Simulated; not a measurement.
CsScCl3, single run

input.yaml:

```yaml
crystal:
  lattice:
    - [7.385714, 0.0, 0.0]
    - [-3.692857, 6.39622, 0.0]
    - [0.0, 0.0, 6.074373]
  atoms:
    - { symbol: Cl, position: [0.1611, 0.8389, 0.25] }
    - { symbol: Cl, position: [0.3222, 0.1611, 0.75] }
    - { symbol: Cl, position: [0.1611, 0.3222, 0.25] }
    - { symbol: Cl, position: [0.8389, 0.1611, 0.75] }
    - { symbol: Cl, position: [0.6778, 0.8389, 0.25] }
    - { symbol: Cl, position: [0.8389, 0.6778, 0.75] }
    - { symbol: Sc, position: [0.0, 0.0, 0.0] }
    - { symbol: Sc, position: [0.0, 0.0, 0.5] }
    - { symbol: Cs, position: [0.3333, 0.6667, 0.75] }
    - { symbol: Cs, position: [0.6666, 0.3333, 0.25] }
  symmetry: { tolerance: 0.0003 }
kpoints:
  mp_grid: { grid: [3, 3, 3], shift: [0, 0, 0] }
magnetization:
  spin_polarized: false
scf:
  occupations: { method: fermi_dirac }
hamiltonian:
  pseudopotentials: { kind: paw }
  xc: pbe
  hubbard: { sites: [{ species: Sc, l: d, u_eff: 4.0 }], double_counting: fll }
total_charge: -2
basis:
  ecutwfc: 420
output:
  forces: true
  stress: true
  eigenvalues: true
```

Launch command:

```bash
dft run input.yaml --threads 1 --pin off --max-ram 2560MiB --backend cpu --events-out ev --progress --plain --runs-dir out
```

Origin of the cell: a database entry, scaled a little.

The smearing width isn't typed, so it takes its default of 0.1 eV.

Output (shortened):

```
Warning: the atoms were moved onto the symmetric positions of the space group found under crystal.symmetry.tolerance 3.0e-4 (fractional; no operation is sought that the atoms, as they stand i […]
Cl: projections on atomic orbitals take those of the free atom [Ne] 3s2 3p5, of charge +0.00 (hamiltonian.pseudopotentials.projection_atoms); the dataset's partial waves leave at most 2.1e-7 […]
Sc: projections on atomic orbitals take those of the free atom [Ne] 3s2 3p6 3d1 4s2, of charge +0.00 (hamiltonian.pseudopotentials.projection_atoms); the dataset's partial waves leave at most […]
Cs: projections on atomic orbitals take those of the free atom [Kr 4d10] 5s2 5p6 6s1, of charge +0.00 (hamiltonian.pseudopotentials.projection_atoms); the dataset's partial waves leave at mos […]
Pseudopotentials: kind: paw
Pseudopotential: Cl, paw, valence charge 7, recommended cutoff 420 eV (normal), Cl.paw
Pseudopotential: Sc, paw, valence charge 11, recommended cutoff 420 eV (normal), Sc.paw
Pseudopotential: Cs, paw, valence charge 9, recommended cutoff 420 eV (normal), Cs.paw
Functional definition: PBE
  exchange = pbe_x(kappa = kappa, mu = beta*pi^2/3)
  correlation = pbe_c(beta = beta)
Crystal: 10 atoms, lattice volume = 286.957 Å³
[… 11 lines left out …]
Initial density: superposition of atomic densities (chi_scale 0.1, normalization cell, long waves of neutral atoms scaled as one to the charged cell's electrons under a Hubbard term (reshape' […]
Functional: x = pbe(κ = 0.804, μ = 0.219515), c = pbe(β = 0.066725)
SCF iter   1: F=—  HF=-22090.059982 eV  Δρ=5.05e-2  dr2=1.38e1
SCF iter   2: F=—  HF=-22087.803072 eV  Δρ=2.12e-2  dr2=2.85e0
SCF iter   3: F=—  HF=-22087.207574 eV  Δρ=9.18e-3  dr2=6.04e-1
SCF iter   4: F=—  HF=-22087.047766 eV  Δρ=4.26e-3  dr2=1.17e-1
SCF iter   5: F=—  HF=-22087.027814 eV  Δρ=1.45e-3  dr2=5.00e-3
SCF iter   6: F=—  HF=-22087.037017 eV  Δρ=1.15e-3  dr2=6.63e-3
SCF iter   7: F=—  HF=-22087.040042 eV  Δρ=8.02e-4  dr2=4.83e-3
SCF iter   8: F=—  HF=-22087.039148 eV  Δρ=7.76e-4  dr2=2.54e-3
SCF iter   9: F=—  HF=-22087.039704 eV  Δρ=3.02e-4  dr2=5.51e-4
SCF iter  10: F=—  HF=-22087.039695 eV  Δρ=6.99e-5  dr2=3.33e-5
SCF iter  11: F=—  HF=-22087.039594 eV  Δρ=1.02e-5  dr2=5.65e-7
SCF iter  12: F=-22087.039594 eV  HF=-22087.039594 eV  Δρ=2.87e-6  dr2=5.15e-8
SCF 1 converged in 12 iterations: F = -22087.039594 eV  dr2 = 5.15e-8
SCF converged after 12 iterations
Free energy (F): -22087.039594 eV
Harris-Foulkes:  -22087.039594 eV  (|F-HF|=1.57e-8)
Internal energy: -22086.755584 eV  (E = F + TS)
E sigma→0 (E₀):  -22086.897589 eV
Entropy (-TS):   -0.284010 eV (-28.401 meV/atom)
Fermi energy:    9.221950 eV
--- Per-component energies (eV) ---
  E_band       = -546.706788
  E_kinetic    = 1816.763681
  E_local      = -4835.448348  (includes V_loc(G=0)·N_el)
  E_nonlocal   = 407.758077
  E_hartree    = 1799.592667
  E_xc         = -1224.375364
  E_vxc        = -1275.324329  (∫ρ·V_xc dr)
  E_hubbard    = 4.656092  (on-site DFT+U / exact-exchange correction)
  E_vhub       = 1.042170  (the Hubbard potential's part of the band-sum identity)
  E_paw        = -16004.731647  (= ΣΔE_a)
  E_vpaw       = -260.686315  (= ΣTr[D̂ρ^β])
  E_aug_tail   = 0.000562  (compensation charges beyond the density's cutoff)
  E_ewald      = -4050.971305
  E_smearing   = -0.284010  (= −TS)
  E_deformation_potential = -23.651508  (in the stress; not in F)
  Σ components = -22087.039594   (vs F -22087.039594, Δ=0.00e0)
--- Forces (eV/Å), atoms counted from 1 ---
  atom   1  Cl     0.900488    -0.519897    -0.000000
  atom   2  Cl     0.900488     0.519897    -0.000000
  atom   3  Cl     0.000000     1.039794    -0.000000
  atom   4  Cl    -0.900488     0.519897     0.000000
  atom   5  Cl    -0.900488    -0.519897     0.000000
  atom   6  Cl    -0.000000    -1.039794     0.000000
  atom   7  Sc    -0.000000     0.000000    -0.000000
  atom   8  Sc     0.000000     0.000000     0.000000
  atom   9  Cs     0.000000    -0.000000    -0.000000
  atom  10  Cs    -0.000000     0.000000     0.000000
  max |Σ_I F_I| component: 3.31e-16 eV/Å
--- Stress (GPa, compression-positive) ---
        2.900059      -0.000000      -0.000000
       -0.000000       2.900059       0.000000
       -0.000000       0.000000       2.200616
  P = ⅓ Tr σ = 2.6669 GPa (26.669 kbar)
Occupation matrices written to <dir>
```

Caveats: charged cell with a uniform background, whose pressure depends on convention; the k mesh is coarse if the cell is a metal.

The run took 6.8 s on 1 thread of Intel(R) Xeon(R) 6975P-C (Granite Rapids) (shared host), peak memory 0.63 GiB, from the program's own first density.
